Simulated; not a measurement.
# ReSe2 (P-1): a series of runs

One crystal, ReSe2, is run at these levels: PBE, revPBE+D4; tasks: single point, relaxation of cell and atoms.

Everything below comes from runs of the program. Logs are shortened: lines on timing, memory, paths and dates and some standing lists are left out, and cuts for length are marked.

## (1) The structure

The typed cell holds 12 atoms: a = 6.606 Å, b = 6.720 Å, c = 6.727 Å, α = 91.82°, β = 104.93°, γ = 118.93°.

## (2) Single point, PBE

input.yaml

```yaml
crystal:
  lattice:
    - [6.6065, 0.0, 0.0]
    - [-3.2505440691, 5.881070261, 0.0]
    - [-1.7331874072, -1.2020717223, 6.3879812794]
  atoms:
    - { symbol: Re, position: [0.2526, 0.6973, 0.5057] }
    - { symbol: Re, position: [0.7474, 0.3027, 0.4943] }
    - { symbol: Re, position: [0.6962, 0.698, 0.5063] }
    - { symbol: Re, position: [0.3038, 0.302, 0.4937] }
    - { symbol: Se, position: [0.0107, 0.8779, 0.2911] }
    - { symbol: Se, position: [0.9893, 0.1221, 0.7089] }
    - { symbol: Se, position: [0.017, 0.638, 0.778] }
    - { symbol: Se, position: [0.983, 0.362, 0.222] }
    - { symbol: Se, position: [0.5125, 0.64, 0.7772] }
    - { symbol: Se, position: [0.4875, 0.36, 0.2228] }
    - { symbol: Se, position: [0.5107, 0.8779, 0.2911] }
    - { symbol: Se, position: [0.4893, 0.1221, 0.7089] }
hamiltonian:
  xc: pbe
  pseudopotentials: { kind: paw }
kpoints:
  mp_grid: { grid: [4, 4, 3] }
scf:
  occupations: { method: fermi_dirac, width: 0.05 }
output:
  forces: true
  stress: true
  eigenvalues: true
```

Potentials or basis: built-in PAW.

Command:

```console
$ dft run input.yaml --threads 2 --pin off --max-ram 5120MiB --backend cpu --events-out ev --progress --plain --runs-dir out
```

The log of the run:

```text
Warning: RAYON_NUM_THREADS=2 ignored (pool sized by the plan → 2); use --threads N
Engine: dft, aarch64-unknown-linux-gnu
Pseudopotentials: kind: paw
Pseudopotential: Re, paw, valence charge 15, recommended cutoff 420 eV (normal), Re.paw
Pseudopotential: Se, paw, valence charge 16, recommended cutoff 420 eV (normal), Se.paw
Functional definition: PBE
  parameter kappa = 0.804
  parameter beta = 0.06672455060314922
  exchange = pbe_x(kappa = kappa, mu = beta*pi^2/3)
  correlation = pbe_c(beta = beta)
Crystal: 12 atoms, lattice volume = 248.194 Å³
Basis set: ecut = 420 eV, 4849 PW (Γ), exchange–correlation on 90×90×90 points (8 copies of the dense FFT grid, shifted against one another)
Bands: 113, of which v1, the nominal top of the filled ones, is band 94 counted from 1 (93 counted from 0)
Symmetry: 2 space group operations
Space group: P-1 (ITA 2), of the structure as read, at distance tolerance 6.3e-5 Å
k-points: 26 of 48
Non-local potential: Re, projectors of the file, l = 0: 3, l = 1: 2, l = 2: 2, l = 3: 1
Non-local potential: Se, projectors of the file, l = 0: 2, l = 1: 2, l = 2: 3, l = 3: 1
PAW form: soft (Blöchl's): semilocal exchange-correlation on the pseudo side does not see the compensation charge
PAW one-centre angular grid: Re, 590 points (default); XC on 64 Gauss nodes
PAW one-centre angular grid: Se, 590 points (default); XC on 64 Gauss nodes
Initial density: superposition of atomic densities (neutral atoms: chi_scale 0, normalization atom), corrected by the library's trained network
Initial wavefunctions: pseudopotential atomic-orbital guess
Functional: x = pbe(κ = 0.804, μ = 0.2195149727645171), c = pbe(β = 0.06672455060314922)
SCF iter   1: F=—  HF=-87228.290071 eV  |F-HF|=—  |Δ(HF+E_count)|=         —  Δρ=6.99e-3  dr2=6.48e-2  ethr=1.77e-3  ⟨swp⟩=6.0  Hψ=10066  notcnv=0  defer=23
preconditioner: auto → Resta (q_TF=auto, 2.605 Å⁻¹)  ε∞=6.2  [insulator: Δε(μ)=0.742 eV  Ē_g=8.976 eV  σ=0.050 eV  W_gap=1.00  n_scr=74 (ndim 8)  ℏωp=20.5 eV  f_vac=0.080  D(μ)=0.00/eV (n_scr^D=0)  ε∞_Penn≈6.2]
SCF iter   2: F=—  HF=-87228.294969 eV  |F-HF|=—  |Δ(HF+E_count)|=   4.90e-3  Δρ=3.88e-3  dr2=1.94e-2  ethr=3.44e-5  ⟨swp⟩=2.0  Hψ=4015  notcnv=0  defer=111
SCF iter   3: F=—  HF=-87228.299623 eV  |F-HF|=—  |Δ(HF+E_count)|=   4.65e-3  Δρ=1.82e-3  dr2=1.21e-2  ethr=1.03e-5  ⟨swp⟩=2.0  Hψ=3557  notcnv=0  defer=21
automatic band count: iteration 3 solves 109 bands in place of 113: the levels show a gap, and the empty bands left out lie too high to hold charge; the band table lists the bands solved (type scf.n_extra_bands for more)
SCF iter   4: F=—  HF=-87228.299343 eV  |F-HF|=—  |Δ(HF+E_count)|=   2.81e-4  Δρ=6.18e-4  dr2=2.08e-3  ethr=6.45e-6  ⟨swp⟩=2.0  Hψ=3297  notcnv=0  defer=21
SCF iter   5: F=—  HF=-87228.299188 eV  |F-HF|=—  |Δ(HF+E_count)|=   1.54e-4  Δρ=2.27e-4  dr2=1.49e-4  ethr=1.11e-6  ⟨swp⟩=2.0  Hψ=3203  notcnv=0  defer=21
SCF iter   6: F=—  HF=-87228.299227 eV  |F-HF|=—  |Δ(HF+E_count)|=   3.88e-5  Δρ=7.13e-5  dr2=1.78e-5  ethr=7.90e-8  ⟨swp⟩=2.0  Hψ=3547  notcnv=0  defer=21
SCF iter   7: F=—  HF=-87228.298991 eV  |F-HF|=—  |Δ(HF+E_count)|=   2.36e-4  Δρ=2.99e-5  dr2=4.09e-6  ethr=9.49e-9  ⟨swp⟩=2.0  Hψ=5123  notcnv=0  defer=40
SCF iter   8: F=—  HF=-87228.298993 eV  |F-HF|=—  |Δ(HF+E_count)|=   2.27e-6  Δρ=8.59e-6  dr2=2.34e-7  ethr=2.17e-9  ⟨swp⟩=2.0  Hψ=5105  notcnv=0  defer=40
SCF iter   9: F=-87228.298993 eV  HF=-87228.298993 eV  |F-HF|=3.70e-8  |Δ(HF+E_count)|=   2.74e-7  Δρ=3.15e-6  dr2=2.57e-8  ethr=5.32e-11  ⟨swp⟩=8.8  Hψ=11018  notcnv=0
SCF 1 converged in 9 iterations: F = -87228.298993 eV  dr2 = 2.57e-8
SCF converged after 9 iterations
Free energy (F): -87228.298993 eV
Harris-Foulkes:  -87228.298993 eV  (|F-HF|=3.70e-8)
Internal energy: -87228.298881 eV  (E = F + TS)
E sigma→0 (E₀):  -87228.298937 eV
Entropy (-TS):   -0.000113 eV (-0.009 meV/atom)
Fermi energy:    12.951052 eV
--- Per-component energies (eV) ---
  E_band       = -3558.822366
  E_kinetic    = 3124.427530
  E_local      = -25821.239790  (includes V_loc(G=0)·N_el)
  E_nonlocal   = -4561.790062
  E_hartree    = 12266.762983
  E_xc         = -2453.162992
  E_vxc        = -2007.062856  (∫ρ·V_xc dr)
  E_paw        = -49930.155691  (= ΣΔE_a)
  E_vpaw       = 1173.327245  (= ΣTr[D̂ρ^β])
  E_aug_tail   = -0.004960  (compensation charges beyond the density's cutoff)
  E_ewald      = -19853.135897
  E_smearing   = -0.000113  (= −TS)
  E_closure    = -0.000000  (closes the sum)
  Σ components = -87228.298993   (vs F -87228.298993, Δ=0.00e0)
--- Forces (eV/Å), atoms counted from 1 ---
  atom   1  Re    -1.25882306    -0.95361116    -0.96421793
  atom   2  Re     1.25882306     0.95361116     0.96421793
  atom   3  Re     1.55017613     0.94309125     0.16921137
  atom   4  Re    -1.55017613    -0.94309125    -0.16921137
  atom   5  Se     0.14260703    -0.56265181     0.40305641
  atom   6  Se    -0.14260703     0.56265181    -0.40305641
  atom   7  Se    -0.30426415     0.53355463    -0.76467133
  atom   8  Se     0.30426415    -0.53355463     0.76467133
  atom   9  Se     0.62230591    -0.96645458     2.72232339
  atom  10  Se    -0.62230591     0.96645458    -2.72232339
  atom  11  Se    -0.40071313     1.43130738    -1.73467383
  atom  12  Se     0.40071313    -1.43130738     1.73467383
  max |Σ_I F_I| component: 0.00e0 eV/Å
--- Stress (GPa, compression-positive) ---
        5.390339      -1.190559       1.291376
       -1.190559       7.351811      -2.651067
        1.291376      -2.651067       9.208932
  P = ⅓ Tr σ = 7.3170 GPa (73.170 kbar)
--- Band table (eV; the first three rows and the last of 26) ---
  k-point 0: bands = ["-67.7117", "-67.6772", "-67.6758", "-67.6730", "-35.7144", "-35.7126", "-35.7097", "-35.7093", "-35.7033", "-35.7031", "-35.6800", "-35.6784", "-35.6738", "-35.6733", "-35.5546", "-35.5544", "-35.5542", "-35.5542", "-35.5320", "-35.5309", "-35.5245", "-35.5243", "-35.5159", "-35.5157", "-35.4411", "-35.4408", "-35.4304", "-35.4302", "-35.3828", "-35.3814", "-35.3716", "-35.3715", "-35.3501", "-35.3500", "-35.0022", "-35.0021", "-35.0008", "-35.0007", "-34.9647", "-34.9644", "-34.9540", "-34.9532", "-34.9430", "-34.9424", "-29.9067", "-29.8661", "-29.7856", "-29.6908", "-29.6634", "-29.6378", "-29.6011", "-29.5822", "-29.5588", "-29.5027", "-29.4718", "-29.3604", "-2.8274", "-1.4750", "-1.1371", "-0.8980", "-0.6849", "-0.5264", "-0.1404", "0.0012", "5.3589", "5.4963", "5.5800", "5.5844", "7.0416", "7.1125", "7.2172", "7.5300", "7.6018", "8.2167", "8.6372", "8.6534", "8.7533", "8.8220", "8.8616", "9.3083", "9.4659", "9.6726", "9.9792", "10.1698", "10.1968", "10.7014", "10.8456", "10.9643", "11.2204", "11.3409", "11.6391", "12.2283", "12.3456", "12.3880", "13.6407", "14.0056", "14.0096", "14.2187", "14.3998", "14.7057", "14.9388", "15.0163", "15.6637", "15.6871", "15.7847", "15.8563", "16.0209", "16.4502", "16.8309"]
  k-point 1: bands = ["-67.7117", "-67.6772", "-67.6758", "-67.6730", "-35.7144", "-35.7126", "-35.7097", "-35.7093", "-35.7033", "-35.7031", "-35.6799", "-35.6786", "-35.6737", "-35.6734", "-35.5546", "-35.5544", "-35.5543", "-35.5542", "-35.5318", "-35.5311", "-35.5245", "-35.5244", "-35.5159", "-35.5157", "-35.4411", "-35.4408", "-35.4304", "-35.4302", "-35.3828", "-35.3814", "-35.3716", "-35.3715", "-35.3501", "-35.3500", "-35.0022", "-35.0021", "-35.0008", "-35.0007", "-34.9647", "-34.9644", "-34.9540", "-34.9532", "-34.9430", "-34.9424", "-29.9067", "-29.8661", "-29.7856", "-29.6909", "-29.6634", "-29.6378", "-29.6011", "-29.5822", "-29.5588", "-29.5027", "-29.4718", "-29.3604", "-2.6920", "-1.6315", "-1.1104", "-0.8872", "-0.8194", "-0.4990", "-0.1379", "-0.0174", "5.3731", "5.4237", "5.4910", "6.1717", "6.9717", "7.1297", "7.3429", "7.4577", "7.8235", "8.2885", "8.5713", "8.6131", "8.7977", "8.8088", "9.0060", "9.1975", "9.3581", "9.5619", "9.7250", "9.9269", "10.1508", "10.6973", "10.8443", "10.9634", "11.0054", "11.6246", "11.7137", "11.9738", "12.3181", "12.3691", "13.3976", "14.0136", "14.0309", "14.1337", "14.4273", "14.6046", "14.9746", "15.4190", "15.4998", "15.8065", "15.8876", "16.0150", "16.2146", "16.3038", "16.6101"]
  k-point 2: bands = ["-67.7116", "-67.6772", "-67.6757", "-67.6731", "-35.7144", "-35.7126", "-35.7097", "-35.7093", "-35.7033", "-35.7031", "-35.6800", "-35.6784", "-35.6738", "-35.6733", "-35.5546", "-35.5544", "-35.5542", "-35.5542", "-35.5320", "-35.5309", "-35.5245", "-35.5243", "-35.5159", "-35.5157", "-35.4411", "-35.4408", "-35.4304", "-35.4302", "-35.3828", "-35.3814", "-35.3716", "-35.3715", "-35.3501", "-35.3500", "-35.0022", "-35.0021", "-35.0008", "-35.0007", "-34.9647", "-34.9644", "-34.9540", "-34.9532", "-34.9430", "-34.9424", "-29.9037", "-29.8634", "-29.7792", "-29.6892", "-29.6631", "-29.6390", "-29.6017", "-29.5820", "-29.5626", "-29.5049", "-29.4746", "-29.3647", "-2.6150", "-1.5428", "-1.2169", "-0.9239", "-0.6934", "-0.6503", "-0.2208", "-0.0119", "5.4862", "5.6976", "5.8179", "6.3512", "6.7044", "7.1124", "7.2086", "7.5756", "7.7765", "8.1741", "8.3968", "8.4839", "8.7456", "8.7965", "8.9482", "9.1665", "9.2747", "9.5863", "9.9899", "10.1627", "10.2896", "10.3621", "10.6782", "10.8515", "10.9457", "11.1780", "11.3751", "11.8201", "12.2296", "12.3753", "13.6343", "13.9062", "14.1079", "14.1997", "14.3103", "14.4151", "14.7152", "14.8799", "15.3786", "15.6735", "15.9461", "15.9827", "16.2474", "16.8161", "17.5241"]
  k-point 25: bands = ["-67.7110", "-67.6807", "-67.6739", "-67.6720", "-35.7144", "-35.7126", "-35.7097", "-35.7093", "-35.7033", "-35.7031", "-35.6799", "-35.6786", "-35.6737", "-35.6734", "-35.5546", "-35.5544", "-35.5543", "-35.5542", "-35.5318", "-35.5311", "-35.5245", "-35.5243", "-35.5159", "-35.5157", "-35.4411", "-35.4408", "-35.4304", "-35.4302", "-35.3828", "-35.3814", "-35.3716", "-35.3715", "-35.3501", "-35.3500", "-35.0022", "-35.0021", "-35.0008", "-35.0007", "-34.9647", "-34.9644", "-34.9540", "-34.9532", "-34.9430", "-34.9424", "-29.8950", "-29.8538", "-29.7291", "-29.7147", "-29.6694", "-29.6683", "-29.6003", "-29.5923", "-29.5812", "-29.4821", "-29.4802", "-29.3630", "-1.9239", "-1.8505", "-1.3697", "-1.1555", "-0.8078", "-0.6836", "-0.4110", "-0.0253", "6.1842", "6.4601", "6.5357", "6.7980", "6.8870", "7.1614", "7.1829", "7.4399", "7.6471", "7.6870", "8.1412", "8.1886", "8.5303", "8.6123", "8.8292", "9.0884", "9.3441", "9.5149", "9.5415", "9.7565", "9.9705", "10.4520", "10.5907", "10.8753", "10.9878", "11.1176", "11.2088", "11.6394", "11.8348", "12.2017", "13.4183", "13.7369", "13.9010", "14.0713", "14.3834", "14.5796", "14.6267", "14.7589", "15.1039", "15.3954", "15.7560", "15.9550", "16.1803", "16.4044", "18.3706"]
```

Wall time 21 s (2 threads of Arm Neoverse V1, shared host); peak memory 0.92 GiB.

Results:

```yaml
Free_energy: -87228.2990 eV
Pressure: 7.3 GPa
Largest_force: 2.955 eV/Å
Band_gap_on_the_k_mesh: 0.71 eV, indirect (least direct gap 0.90 eV)
```

Forces in eV/Å, atoms in the order of the input:
```
Re  -1.259 -0.954 -0.964
Re   1.259  0.954  0.964
Re   1.550  0.943  0.169
Re  -1.550 -0.943 -0.169
Se   0.143 -0.563  0.403
Se  -0.143  0.563 -0.403
Se  -0.304  0.534 -0.765
Se   0.304 -0.534  0.765
Se   0.622 -0.966  2.722
Se  -0.622  0.966 -2.722
Se  -0.401  1.431 -1.735
Se   0.401 -1.431  1.735
```

Stress tensor (GPa, compression positive):
```
 5.39 -1.19  1.29
-1.19  7.35 -2.65
 1.29 -2.65  9.21
```

Levels at points of the mesh, in eV from the valence-band top:
| k point | band 92 | band 93 | band 94 | band 95 | band 96 | band 97 |
| --- | --- | --- | --- | --- | --- | --- |
| (0.00, 0.00, 0.00) | -0.34 | -0.23 | -0.18 | 1.07 | 1.43 | 1.44 |
| (0.00, -0.50, 0.00) | -1.05 | -0.66 | -0.23 | 1.11 | 1.12 | 1.31 |
| (-0.50, 0.00, 0.00) | -1.15 | -0.63 | -0.20 | 0.95 | 1.11 | 1.21 |
| (-0.50, -0.50, 0.00) | -0.86 | -0.82 | -0.49 | 0.71 | 1.14 | 1.34 |

Caveat: odd divisions of the mesh miss points on the zone boundary, where band edges often lie, so the gap on the mesh can be too wide; spin-orbit coupling is left out, which moves the levels of the heavy elements; forces of over 1 eV/Å show positions far from the minimum, so gaps and moduli don't describe the material at rest. A k mesh can miss the band edges.

## (3) Relaxation of cell and atoms, revPBE+D4

input.yaml, as its differences from that of step 2:

```diff
@@ -19,6 +19,7 @@
 hamiltonian:
-  xc: pbe
+  xc: revpbe
   pseudopotentials: { kind: paw }
+  dispersion: d4
 kpoints:
-  mp_grid: { grid: [4, 4, 3] }
+  mp_grid: { grid: [5, 5, 4] }
 scf:
@@ -28,2 +29,9 @@
   stress: true
-  eigenvalues: true
+  write_density: true
+  write_potential: true
+  elf: true
+  volumetric_format: npy
+relax:
+  f_tol: 0.01
+  max_steps: 40
+  cell: { stress_tol: 0.05 }
```

Potentials or basis: built-in PAW.

Command:

```console
$ dft run input.yaml --threads 2 --pin off --max-ram 5120MiB --backend cpu --events-out ev --progress --plain --runs-dir out
```

It took 18 min on 2 threads of Arm Neoverse V1, shared host; peak memory 1.3 GiB.

Results (log left out):

```
Free energy                            : -87310.0409 eV
Relaxed volume                         : 19.63 Å³/atom
Relaxed cell                           : a = 6.610 Å, b = 6.780 Å, c = 6.801 Å, α = 102.48°, β = 103.82°, γ = 119.85°
Space group after relaxing (to 0.05 Å) : P-1 (No. 2)
Energy gained by relaxing              : 109.6 meV/atom
Ionic steps                            : 16
Pressure after relaxing                : 0.0 GPa
Largest force after relaxing           : 0.004 eV/Å
Band gap on the k mesh                 : 0.91 eV, indirect (least direct gap 1.02 eV)
```

Forces in eV/Å, atoms in the order of the input:
```
Re   0.003 -0.002  0.002
Re  -0.003  0.002 -0.002
Re   0.000 -0.001  0.003
Re   0.000  0.001 -0.003
Se   0.000  0.001 -0.001
Se   0.000 -0.001  0.001
Se  -0.001  0.001  0.000
Se   0.001 -0.001  0.000
Se   0.000  0.001 -0.002
Se   0.000 -0.001  0.002
Se   0.000 -0.002  0.000
Se   0.000  0.002  0.000
```

The path:
```
step  energy change (eV)  largest force (eV/Å)  volume (Å³)
   1              0.0000                3.0432       248.19
   2             -1.1209                0.9839       242.30
   3             -1.2562                0.1686       239.93
   4             -1.2745                0.1216       238.99
   5             -1.2839                0.0659       238.52
   6             -1.2861                0.0238       238.33
   7             -1.2870                0.0252       237.91
   8             -1.2878                0.0296       238.17
   9             -1.2957                0.0890       238.03
  10             -1.3059                0.0573       236.42
  11             -1.3105                0.0281       236.23
  12             -1.3113                0.1680       235.98
  13             -1.3140                0.0062       235.55
  14             -1.3146                0.0065       235.55
  15             -1.3148                0.0040       235.52
  16             -1.3148                0.0040       235.52
```

Final structure:
```cif
data_structure
_symmetry_space_group_name_H-M 'P 1'
_symmetry_Int_Tables_number 1
_cell_length_a 6.6100
_cell_length_b 6.7803
_cell_length_c 6.8007
_cell_angle_alpha 102.480
_cell_angle_beta 103.821
_cell_angle_gamma 119.849
_cell_volume 235.52
loop_
_atom_site_label
_atom_site_type_symbol
_atom_site_fract_x
_atom_site_fract_y
_atom_site_fract_z
_atom_site_occupancy
Re1 Re 0.25451 0.68682 0.51206 1
Re2 Re 0.74549 0.31318 0.48794 1
Re3 Re 0.69892 0.71118 0.50395 1
Re4 Re 0.30108 0.28882 0.49605 1
Se1 Se 0.99089 0.81051 0.29508 1
Se2 Se 0.00911 0.18949 0.70492 1
Se3 Se 0.05195 0.72918 0.77721 1
Se4 Se 0.94805 0.27082 0.22279 1
Se5 Se 0.56085 0.69364 0.81222 1
Se6 Se 0.43915 0.30636 0.18778 1
Se7 Se 0.46791 0.83094 0.26554 1
Se8 Se 0.53209 0.16906 0.73446 1
```

Levels at points of the mesh, in eV from the valence-band top:
```csv
k point,band 92,band 93,band 94,band 95,band 96,band 97
"(0.00, 0.00, 0.00)",-0.54,-0.19,-0.14,1.11,1.59,1.70
"(0.00, 0.00, -0.50)",-0.71,-0.53,-0.25,0.91,1.24,1.48
```

Caveat: odd divisions of the mesh miss points on the zone boundary, where band edges often lie, so the gap on the mesh can be too wide; the plane-wave basis is chosen anew once the cell has moved, so the energies of steps on either side of that aren't comparable; spin-orbit coupling is left out, which moves the levels of the heavy elements; the PAW data sets come from PBE, with cores solved anew for the run's functional, which leaves a small shift of forces and pressure.
